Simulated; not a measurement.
# ZrS2: symmetry broken, then relaxed

All numbers below come from DFT PBE+D3(BJ), scalar-relativistic, plane waves, PAW. Settings: plane waves to 420 eV, k-mesh 8×6×4 (Γ-centred), Gaussian smearing 0.05 eV. No spin polarisation. Energies are free energies at this smearing, counted from the undisturbed cell; pressure is positive in compression.

The starting cell (relaxed at this level):

```
CELL_PARAMETERS angstrom
-3.63502 0.00000 0.00000
0.00000 0.00000 -5.72275
0.00000 -6.29604 0.00000
ATOMIC_POSITIONS crystal
Zr 0.50000 0.00000 0.50000
Zr 0.00000 0.00000 0.00000
S 0.50000 0.74475 0.16667
S 0.00000 0.74475 0.66667
S 0.00000 0.25525 0.33333
S 0.50000 0.25525 0.83333
```

The atoms are displaced (Å, in the unstrained cell):

```csv
atom,ux,uy,uz
Zr1,-0.186,0.334,-0.458
Zr2,0.186,-0.334,0.458
S3,0.367,-0.041,-0.468
S4,-0.367,0.041,0.468
S5,-0.119,0.008,0.143
S6,0.119,-0.008,-0.143
```

Cell and atoms are then relaxed.

Does the relaxation return to the undisturbed structure?

Yes (up to a choice of domain or origin): same space group and volume, and an energy 0.0 meV/atom from it. The disturbance itself cost 1816.0 meV/atom. The final space group reads P-3m1 (tolerance 0.05 Å) and the volume changes by 0.09 %.

Final structure:

```
Zr S
1.0
    -3.63683   -0.00001   -0.00025
    -0.00039   -0.00221   -5.72514
    -0.00002   -6.29578   -0.00243
Zr S
2 4
Cartesian
  -1.8184 -3.1479 -0.0017
  -3.6371 -6.2980 -5.7275
  -1.8190 -1.0520 -4.2653
  -0.0005 -4.1995 -4.2665
  -3.6367 -2.0981 -1.4615
  -1.8184 -5.2464 -1.4623
```

The relaxation, step by step (energy from the first step; small jumps at an unchanged geometry come where the plane waves are selected anew for the new cell):

```csv
step,ΔE (meV/atom),largest force component (eV/Å),pressure (GPa)
1,0.0,12.144,26.23
2,-1096.1,6.472,5.86
3,-1548.0,2.888,0.09
4,-1728.6,1.014,-0.23
5,-1796.8,0.497,-0.20
6,-1815.4,0.118,0.00
7,-1816.0,0.013,-0.04
8,-1816.0,0.002,-0.04
9,-1816.0,0.002,-0.06
```

Wall time of the runs with 6 atoms in the input, where recorded: PBE+D3(BJ) single point (2 runs), 16 to 23 s each on 1 to 2 threads; PBE+D3(BJ) cell relaxation, 2.9 min on 2 threads. They ran on Arm Neoverse V2 or Intel Xeon Platinum 8259CL (Skylake/Cascade Lake). Launch command of the longest: `dft run input.yaml --threads 2 --pin off --max-ram 5120MiB --backend cpu --events-out ev --progress --plain --runs-dir out`. Each time covers all that its run computed. The hosts were shared, and the program was a development build.
